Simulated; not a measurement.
**17O NMR of the central transition in Li2MgSiO4**

Cell: a computed structure from the Materials Project (it need not be an observed phase).

Space group Pna2_1 (No. 33); a = 10.8260, b = 5.0587, c = 6.3653 Å.

```
site  Wyckoff  site symmetry       x       y       z
 Li1       4a              1  0.3378  0.1934  0.0031
 Li5       4a              1  0.0747  0.2932  0.2567
  Mg       4a              1  0.6659  0.8092  0.9962
  Si       4a              1  0.0863  0.1879  0.7523
 O17       4a              1  0.4425  0.2100  0.7477
 O21       4a              1  0.1608  0.2941  0.5402
 O23       4a              1  0.8402  0.7023  0.4596
 O25       4a              1  0.0913  0.8607  0.7549
```

One atom of each set is listed.

Level of theory: DFT, PBE, plane waves and PAW, scalar-relativistic, 420 eV cutoff, Γ-centred 2×4×3 k-points, Fermi–Dirac smearing 0.02 eV.

17O has I = 5/2 and Q = -25.58 mb (Pyykkö 2018); at 9.4 T its Larmor frequency is ν₀ = 54.3 MHz. Only the quadrupole interaction is simulated: positions count from each site's isotropic chemical shift, and J coupling is left out, as are shift anisotropy and dipolar coupling, which fast spinning averages.

Problem. Give C_Q, η, the quadrupolar product P_Q = |C_Q|(1 + η²/3)^½, the second-order isotropic shift and the breadth of the pattern (fast magic-angle spinning) for each O site.

Solution. 

```csv
site,first shell,C_Q (MHz),η,P_Q (MHz),δ_QIS (ppm),breadth (kHz)
O17,"1 Si at 1.64 Å, 2 Li at 1.98–2.12 Å, 1 Mg at 1.99 Å; also 1 Li at 2.96 Å",-3.21,0.15,3.22,-21.2,2.56
O21,"1 Si at 1.66 Å, 1 Mg at 1.97 Å, 2 Li at 2.03 Å; also 1 Li at 3.05 Å",-3.13,0.20,3.16,-20.3,2.48
O23,"1 Si at 1.64 Å, 1 Mg at 2.00 Å, 2 Li at 2.02–2.10 Å; also 1 Mg at 3.08 Å",-2.82,0.34,2.87,-16.8,2.10
O25,"1 Si at 1.66 Å, 1 Mg at 1.94 Å, 2 Li at 1.96–1.97 Å",-3.00,0.09,3.01,-18.4,2.20
```

δ_QIS = −(ν_Q²/30ν₀²)[I(I+1) − 3/4](1 + η²/3) × 10⁶ ppm with ν_Q = 3|C_Q|/[2I(2I−1)]; it falls as 1/B₀² in ppm, and the breadth as 1/B₀ in kHz.

At O17, O21, O23 and O25 V_zz points along its shortest bond, to Si (within 6°) in each case.

The largest force is 0.7 eV/Å, so the atoms aren't at the calculated equilibrium and relaxing them would move these values.

The run took 72 s of wall time (72 s of CPU time) and 0.74 GiB at its peak, on 1 thread of Arm Neoverse V2 (aarch64; 8 cores open to the job, memory cap 2.5 GiB, no GPU), a shared host with a load of 0.9 a core.
